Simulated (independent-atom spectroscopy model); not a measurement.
**Electron backscattering and penetration of TlCl**

Material: TlCl, density 5.967 g/cm³ (from a DFT-relaxed cell). Simulated by single-scattering Monte Carlo in a thick homogeneous target (6000 tracks per energy, so values carry statistical noise): Dirac partial-wave elastic cross sections of free atoms and continuous slowing down by the Joy-Luo formula, without straggling or secondary electrons. Tracks are followed down to 3 % of the beam energy or 100 eV, whichever is larger.

Beam tilt 70° from the normal.

```
beam (keV)  backscatter coefficient  mean exit energy / beam energy  depth holding 99 % of tracks (nm)  median deposition depth (nm)  radius holding 90 % of exits (nm)
         2                     0.62                            0.76                                 52                            10                                 33
        25                     0.67                            0.86                               2100                           540                               1100
        50                     0.69                            0.86                               6200                          1600                               3300
```

Run: 1.4 s of CPU time on 1 thread of Intel(R) Xeon(R) Processor @ 2.60GHz (shared host), peak memory 0.87 GiB.
